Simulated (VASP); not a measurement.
Write the native input for VASP 6.6.1 that does the following.

```yaml
Task: single point
Functional: PBE
Potentials_or_basis: VASP PAW PBE potentials, release 64 (Y_sv, Zn)
Cutoff: 520 eV
k_mesh: 8 × 8 × 8
Occupations: fermi-dirac, width 0.05 eV
Spin: no spin polarisation
Further_INCAR_settings: ALGO = Normal; EDIFF = 1e-07; NBANDS = 18
```

The structure of YZn lies in POSCAR:

```
YZn
1.0
    3.5600000000      0.0000000000      0.0000000000
    0.0000000000      3.5600000000      0.0000000000
    0.0000000000      0.0000000000      3.5600000000
Y Zn
1 1
Direct
    0.0013150000     -0.0096220000     -0.0065270000
    0.4856380000      0.4952570000      0.4962200000
```

The cell isn't the ideal one: atoms moved at random, drawn with an rms of 0.05 Å.

These files were run (other wordings do the same):

INCAR

```
SYSTEM = YZn
PREC = Accurate ; ENCUT = 520
EDIFF = 1E-7 ; ISMEAR = -1
SIGMA = 0.05 ; LREAL = .False.
LASPH = .True. ; NELM = 60
ALGO = Normal ; ISIF = 2
LWAVE = .False. ; LCHARG = .False.
GGA = PE ; NBANDS = 18
```

KPOINTS

```
Automatic mesh
0
Gamma
  8 8 8
  0 0 0
```

Potentials or basis: VASP PAW PBE potentials, release 64 (Y_sv, Zn).

The run is started by

```sh
$ cat potpaw_PBE.64/Y_sv/POTCAR potpaw_PBE.64/Zn/POTCAR > POTCAR
$ mpirun -np 1 vasp_std > vasp.out
```

Results of the run:

The pressure is 1.1 GPa. The largest force is 0.169 eV/Å and the band gap on the k mesh is none (metal or under the smearing width).

Run time: 2.7 min on 1 thread of Intel(R) Xeon(R) Platinum 8488C (Sapphire Rapids), on a shared host, peak memory 0.37 GiB.
